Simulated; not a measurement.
**Al3Ni2: comparing deformations**

All numbers below come from DFT PBEsol, scalar-relativistic, plane waves, PAW. Settings: plane waves to 420 eV, k-mesh 12×12×10 (Γ-centred), Gaussian smearing 0.15 eV. No spin polarisation. A magnetic state may lie lower. Energies are free energies at this smearing, counted from the undisturbed cell; pressure is positive in compression.

Reference structure (relaxed at this level):

```
Al Ni
1.0
     4.00314    0.00000    0.00000
    -2.00157    3.46682    0.00000
     0.00000    0.00000    4.85946
Al Ni
3 2
Cartesian
  0.0000 0.0000 0.0000
  0.0000 2.3112 3.1479
  2.0016 1.1556 1.7116
  0.0000 2.3112 0.7074
  2.0016 1.1556 4.1521
```

The cell is strained by ε times a Voigt pattern (xx, yy, zz, yz, xz, xy; engineering shear) with fractional coordinates fixed. τ = (1/V0) dE/dε comes from the stress tensor. Of each scan, only the three points used here are listed.

| pattern | ε | τ (GPa) |
| --- | --- | --- |
| (1, 1, 0, 0, 0, 0) | -0.0250 | -19.32 |
| (1, 1, 0, 0, 0, 0) | 0.0000 | -0.03 |
| (1, 1, 0, 0, 0, 0) | 0.0250 | 15.77 |
| (0, 0, 1, 0, 0, 0) | -0.0250 | -8.60 |
| (0, 0, 1, 0, 0, 0) | 0.0000 | -0.02 |
| (0, 0, 1, 0, 0, 0) | 0.0250 | 6.76 |
| (0, 1, 0, 0, 0, 0) | -0.0200 | -5.83 |
| (0, 1, 0, 0, 0, 0) | 0.0000 | -0.01 |
| (0, 1, 0, 0, 0, 0) | 0.0100 | 2.57 |

Question: Which constants do the scans give, and which deformation costs least for the same size of strain tensor?

Answer: The slope dτ/dε at zero (parabola through three points) is pᵀCp: (1, 1, 0, 0, 0, 0) gives C11 + C22 + 2 C12 = 702 GPa; (0, 0, 1, 0, 0, 0) gives C33 = 307 GPa; (0, 1, 0, 0, 0, 0) gives C22 = 270 GPa. The size of the strain tensor, ε:ε, is ε² times 2.0, 1.0, 1.0. Per unit of it the stiffnesses are 351, 307, 270 GPa, so (0, 1, 0, 0, 0, 0) is the softest of these: at ε:ε = (1 %)² the quadratic term costs 1.13 meV/atom against 1.48 for the stiffest. These are clamped-ion values.

Forces appear on the atoms along this scan, and letting them relax would lower the energy and soften the response. In a metal these slopes depend on the k mesh and the smearing.

Timing: 41 of the runs behind this (PBEsol single point; inputs of 5 atoms) took 6.4 to 43 s of wall time each (median 9.6 s), on 1 to 2 threads of Arm Neoverse V2 or Intel Xeon Platinum 8375C (Ice Lake). Launch command of the longest: `dft run input.yaml --threads 1 --pin off --max-ram 2560MiB --backend cpu --events-out ev --progress --plain --runs-dir out`. The hosts were shared, and the program was a development build.
